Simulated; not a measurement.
**CoPd₃ (Pm-3m) at 2 levels of theory**

One geometry, relaxed with PBE; plane waves with PAW potentials, scalar-relativistic. Collinear spin, ending at 3.1 μB a primitive cell. Gaps are the least over mesh and band path; pressure is positive in compression.

```
Co Pd
1.0
     3.86490    0.00000    0.00000
     0.00000    3.86490    0.00000
     0.00000    0.00000    3.86490
Co Pd
1 3
Direct
  0.00000 0.00000 0.00000
  0.00000 0.50000 0.50000
  0.50000 0.00000 0.50000
  0.50000 0.50000 0.00000
```

| level | cutoff (eV) | k mesh | gap (eV) | pressure (GPa) | largest moment (μB) |
| --- | --- | --- | --- | --- | --- |
| PBE | 420 | 12×12×12 | 0 | 0.0 | 2.09 |

Problem. What comes out on the same cell with r2SCAN?

Solution.
```
 level  cutoff (eV)    k mesh  gap (eV)  pressure (GPa)  largest moment (μB)
r2SCAN          500  12×12×12         0            -2.3                 2.30
```

The state reached may not be the lowest one.

It was relaxed from a Materials Project cell.

Cost: 3 of the runs behind this (inputs of 4 atoms) took 2.2 to 10 min of wall time each, on one thread of Arm Neoverse N1. The hosts were shared with other jobs. The program was a development build.
